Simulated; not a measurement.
**CaGe₂: generalised stacking fault**

The calculation used an electronic-structure code, DFT PBE, scalar-relativistic, plane waves, PAW. Cutoff 420 eV, Γ-centred 13×13×5 k-points, Gaussian smearing of 0.15 eV. No spin polarisation. Energies are free energies at this smearing, counted from the undisturbed cell; pressure is positive in compression.

Zero of the scan (relaxed at this level; it needn't be the usual structure):

```xyz
6
Lattice="-2.0226 -3.5032 0.0000 2.0226 -3.5032 0.0000 0.0000 -2.3355 10.1603" Properties=species:S:1:pos:R:3 pbc="T T T"
Ca    0.0000   -0.8022    1.0291
Ca    0.0000   -7.8086    5.9511
Ge    0.0000   -3.1377    8.0097
Ge    0.0000   -7.8086    9.1308
Ge    0.0000   -3.1377    2.9677
Ge    0.0000   -5.4731    4.0125
```

The cut lies on the cell's a–b face, a (0 0 1) plane (indices in the standard cell, whose axes needn't be the Cartesian ones shown) of area 14.17 Å², between layers 2.06 Å apart. Vector c is tilted by f times 1·a + 0·b (length 4.045 Å) with the atoms' Cartesian places fixed: one unrelaxed fault a cell. The cell is metallic on the mesh throughout.

```tsv
f	γ (mJ/m²)	shear traction, the slope of γ along the slip (GPa)
0.0000	0	0.0
0.1000	110	5.4
0.2000	?	?
0.4000	1406	9.4
```

By symmetry 0.6000 repeats 0.4000, 0.8000 repeats 0.2000 in energy; the slope of the energy along the path changes sign there.

(1) Give the withheld values.

Answers

(1) γ (mJ/m²) at f = 0.2000: 437; shear traction, the slope of γ along the slip (GPa) at f = 0.2000: 10.6.

Cost: 4 runs of about 14 core-minutes in all, on Arm Neoverse V2 (shared hosts).